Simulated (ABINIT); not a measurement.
Here is an ABINIT 10.8.3 (patched build) calculation.

File run.abi:

```
# Datasets: one volume each
ndtset 7
getwfk -1
scalecart1 3*0.9795861087
scalecart2 3*0.9864848297
scalecart3 3*0.9932883884
scalecart4 3*1.0000000000
scalecart5 3*1.0066227096
scalecart6 3*1.0131594038
scalecart7 3*1.0196128224

# Pseudopotentials
pp_dirpath "./"
pseudos "Te.GGA_PBE-JTH.xml, Be.GGA_PBE-JTH.xml"

# Structure
acell 7.4027593915 7.4027593915 7.4027593915
rprim
     0.0000000000     0.7071067812     0.7071067812
     0.7071067812     0.0000000000     0.7071067812
     0.7071067812     0.7071067812     0.0000000000
ntypat 2
znucl 52 4
natom 2
typat 1 2
xred
     0.7500000000     0.7500000000     0.7500000000
     0.0000000000     0.0000000000     0.0000000000

# Plane-wave basis
ecut 517.016339 eV
pawecutdg 38.0

# k points
kptopt 1
ngkpt 8 8 8
nshiftk 1
shiftk 0.0 0.0 0.0

# Exchange and correlation
ixc -144130

# Bands and occupations
nband 9
occopt 3
tsmear 0.00183747

# SCF cycle
nstep 100
tolvrs 1.0e-9

# Output
iomode 3
prtwf 1
prtden 0
prteig 0
prtebands 0
enunit 1
```

Potentials or basis: JTH PAW PBE v2.0.

Command:

```bash
$ abinit run.abi > log 2>&1
```

**Question.** What does it give for the bulk modulus?

**Answer.** 55 GPa (rough).

**Question.** What does it give for the equilibrium volume?

**Answer.** 23.55 Å³/atom (rough: see the caveat).

Energy against volume, from the lowest point:
```
volume (Å³/atom)  energy (meV/atom)
          19.979             112.10
          20.404              82.16
          20.829              57.25
          21.254              36.93
          21.679              20.88
          22.104               8.70
          22.529               0.00
```

Caveat: pressures at fixed basis lie under the slope of the energies; the minimum lies near or beyond the end of the volumes run; the PAW data sets were made with another functional, which shifts forces and pressure a little. The run has no spin-orbit coupling, so splittings on Te are missing.

The rPW86PBE equation of state behind this (2 atoms in its input) took 2 min on one thread of Arm Neoverse N1. The host was shared, so the time is rough.
